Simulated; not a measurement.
## Convergence of FeCo₃ with the plane-wave cutoff

Level of theory: DFT PBE, scalar-relativistic, plane waves, PAW.

```yaml
crystal:
  lattice:
    - [3.53570, 0.00000, 0.00000]
    - [0.00000, 3.53570, 0.00000]
    - [0.00000, 0.00000, 3.53570]
  atoms:
    - { symbol: Fe, position: [0.00000, 0.00000, 0.00000] }
    - { symbol: Co, position: [0.50000, 0.50000, 0.00000] }
    - { symbol: Co, position: [0.50000, 0.00000, 0.50000] }
    - { symbol: Co, position: [0.00000, 0.50000, 0.50000] }
```

- Γ-centred k-mesh: 12×12×12
- occupation rule: Gaussian smearing, 0.1 eV
- list of starting moments (μB, in atom order): 2.88 1.85 1.85 1.85
- check for lower electronic states after the SCF: on
- valence charge of the PAW sets: Fe 16, Co 17

The atoms stay fixed while the plane-wave cutoff is varied. ΔE is the energy extrapolated to zero smearing, less that of the reference run (850 eV). The cell isn't necessarily relaxed at this level. Pressure is positive in compression and holds a correction for the finite cutoff (Pulay stress).

Times are rough; the reference took 74 s on 1 thread of Arm Neoverse V2, with other jobs on the host, peak memory 0.85 GiB.

(1) Tried: 150, 200, 250, 300, 350, 380, 420, 460, 520, 600, 700, 850 eV. From which plane-wave cutoff on does the energy per atom stay within 100, 10 and 1 meV of the reference?

Moments started parallel; other magnetic orders weren't tried and can lie lower.

Answers

(1) 350 for 100 meV, 420 for 10 meV, 600 for 1 meV. The reference itself isn't shown to be converged.

| cutoff (eV) | ΔE (meV/atom) | P (GPa) | cell moment (μB) | plane waves at Γ | wall time (s) |
| --- | --- | --- | --- | --- | --- |
| 150 | 96621 | -35.46 | 0.00 | 179 | 13 |
| 200 | 20591 | -51.11 | 7.59 | 257 | 22 |
| 250 | 3970 | 25.93 | 7.47 | 389 | 19 |
| 300 | 512 | 6.02 | 7.35 | 485 | 19 |
| 350 | 46.0 | 1.37 | 7.41 | 691 | 24 |
| 380 | 10.6 | 1.49 | 7.41 | 739 | 26 |
| 420 | 4.26 | 1.57 | 7.41 | 847 | 29 |
| 460 | 2.89 | 1.56 | 7.42 | 1021 | 36 |
| 520 | 1.19 | 1.54 | 7.42 | 1213 | 42 |
| 600 | 0.57 | 1.53 | 7.42 | 1419 | 46 |
| 700 | 0.17 | 1.53 | 7.42 | 1863 | 54 |
| 850 | 0.00 | 1.53 | 7.42 | 2517 | 74 |